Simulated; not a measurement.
# How far is PAW off for CuPd?

```yaml
crystal:
  lattice:
    - [2.98800, 0.00000, 0.00000]
    - [0.00000, 2.98800, 0.00000]
    - [0.00000, 0.00000, 2.98800]
  atoms:
    - { symbol: Cu, position: [0.00000, 0.00000, 0.00000] }
    - { symbol: Pd, position: [0.50000, 0.50000, 0.50000] }
```

Atom numbers follow the list: Cu1, Pd2.

The cell is COD entry 9008813, as deposited and not checked against the literature; nothing was relaxed.

Spin polarisation is left out, and whether a magnetic state lies lower isn't shown here.

Levels of theory: DFT, r2SCAN, PAW with the program's default frozen-core files, scalar-relativistic; DFT, r2SCAN, all-electron LAPW, scalar-relativistic.

For PAW: a Γ-centred 14×14×14 k mesh, Fermi–Dirac smearing of 0.05 eV, cutoff 500 eV, no spin polarisation; the PAW files were made with PBE, and the program remakes their frozen cores for this functional. LAPW targets a basis error of 0.25 meV/atom. The runs share mesh, smearing and spin set-up. Plane-wave (PAW) pressures include the program's estimate of the Pulay term.

Stress and pressure are positive in compression.

Levels count from the Fermi level.

| quantity | PAW | LAPW |
| --- | --- | --- |
| pressure (GPa) | -1.40 | -1.40 |
| highest filled level at Γ (eV) | -0.148 | -0.147 |
| lowest empty level at Γ (eV) | 9.485 | 9.494 |
| highest filled level at R (eV) | -0.237 | -0.236 |
| lowest empty level at R (eV) | 6.902 | 6.912 |
| highest filled level at M (eV) | -0.294 | -0.294 |
| lowest empty level at M (eV) | 0.012 | 0.012 |

Run times: of two timed runs behind this (inputs of 2 atoms), the shorter needed 15 s of wall time and the longer 66 s, on one thread of Arm Neoverse V2. Launch command: `dft run input.yaml --threads 1 --pin off --max-ram 2048MiB --backend cpu --events-out ev --progress --plain --runs-dir out`. The hosts were shared with other jobs. The program was a development build.
